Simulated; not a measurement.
# CaSi2: strain energy, fitted

CaSi2, P-3m1, a = 3.894 Å, c = 4.929 Å. The structure is a COD entry; whether it is the stable form wasn't checked. The program: PBE, PAW, 420 eV, Γ-centred 12×12×8 mesh on 3 atoms, Gaussian smearing 0.10 eV; no spin polarisation. Series: shear of c along a, cell held, atoms relaxed; x is the strain in per cent (engineering shear). y is the free energy over the unstrained cell, V0 = 21.575 Å³/atom. Symmetry makes y even in x.

| x (%) | y (meV/atom) |
| --- | --- |
| 0.0 | 0.00 |
| 1.0 | 0.27 |
| 2.0 | 1.08 |
| 3.0 | 2.44 |
| 4.0 | ? |
| 6.0 | 9.72 |

**Question.** Fit y = c2 x² + c4 x⁴ to the other rows, turn c2 into a modulus, and predict the missing energy.

**Answer.** Least squares on the rows shown. y = 0.2711 x² − 3.161×10⁻⁵ x⁴. In eV per unit strain² c2 is 2.711; this is the shear stiffness (E = ½ C V0 γ²): 2 × 2.711 × 160.2 / (21.575) = 40 GPa. At x = 4.0 the fit asked for gives 4.33 meV/atom. The run gave 4.33 meV/atom, the same to the digits shown.

Wall times with 3 atoms in the input, where recorded: PBE single point, 5 s; PBE relaxation (5 runs), 78 to 84 s each. They ran on one thread (processor not recorded). This isn't a like-for-like benchmark. The program was a development build.
